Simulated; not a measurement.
TiSi:

```
Ti Si
1.0
     3.79895    0.00000    0.00000
     0.00000    1.80670    2.13948
     0.00000   -1.80670    2.13948
Ti Si
1 1
Direct
  0.00000 0.04484 0.04484
  0.50000 0.55666 0.55666
```

The cell comes from a database or a generator and needn't be the stable form of this composition.

| Item | Value |
| --- | --- |
| Program | unnamed code |
| Task | relaxation of cell and atoms |
| Functional | PBEsol0 |
| Potentials or basis | built-in PAW |
| Cutoff | 420 eV (not typed: the program's choice for these potentials) |
| k mesh | 4 × 5 × 5 |
| Occupations | fermi-dirac, width 0.05 eV |
| Spin | no spin polarisation |

At the start: volume 14.68 Å³/atom.

Where does the relaxation end?

It ends after 8 steps and the volume is 14.25 Å³/atom (-2.9 %); space group Cmmm (No. 65, to 0.05 Å).

Step by step:
```
step  energy change (eV)  largest force (eV/Å)  volume (Å³)
   1              0.0000                0.0808        29.37
   2             -0.0350                0.0054        28.22
   3             -0.0485                0.1085        28.41
   4             -0.0498                0.0885        28.58
   5             -0.0514                0.0624        28.63
   6             -0.0531                0.0048        28.50
   7             -0.0532                0.0004        28.50
   8             -0.0530                0.0002        28.50
```

Final structure:
```yaml
crystal:
  lattice:
    - [3.67558, 0.00000, 0.00000]
    - [0.00000, 1.77507, 2.18438]
    - [0.00000, -1.77507, 2.18438]
  atoms:
    - { symbol: Ti, position: [0.00000, 0.05077, 0.05077] }
    - { symbol: Si, position: [0.50000, 0.55073, 0.55073] }
```

Caveat: the k mesh is coarse (spacing up to 0.46 Å⁻¹), so the values aren't converged, least of all with exact exchange; the plane-wave basis is chosen anew once the cell has moved, so the energies of steps on either side of that aren't comparable; the PAW data sets come from PBE, with cores solved anew for the run's functional, which leaves a small shift of forces and pressure.

A run of the PBEsol0 cell relaxation behind this (2 atoms in its input) took 83 s of wall time on 2 threads of Arm Neoverse V2, with a peak memory of 0.77 GiB. Launch command: `dft run input.yaml --threads 2 --pin off --max-ram 5632MiB --backend cpu --events-out ev --progress --plain --runs-dir out`. The host was shared, and the program was a development build.
